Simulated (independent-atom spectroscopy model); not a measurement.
# CuP₂: X-ray fluorescence

Material: CuP₂, density 4.305 g/cm³ (from a cell in the Crystallography Open Database). Calculated with the Sherman equation for a thick sample under monochromatic light: primary fluorescence only, ideal detector. Only a fixed set of main lines is modelled (Kα, Kβ; from Sc Lℓ, Lη, Lα, Lβ1-4,6,15, Lγ1-3; from Gd Mα and Mβ, which are rough), and Siegbahn partners within 80 eV are merged at their weighted mean. Lines under 1 keV or 0.3 % are left out.

Conditions: 30 keV photons, incidence 45°, take-off 45° from the surface.

```
energy (keV)  assignment  relative intensity  depth (μm)
       8.041    Cu Kα1,2               100.0          24
       8.905    Cu Kβ1,3                17.3          30
```

The depth is the 1/e sampling depth of each line in this geometry.

No peak is listed for P: its lines are not excited, lie outside the range or fall under the cut.
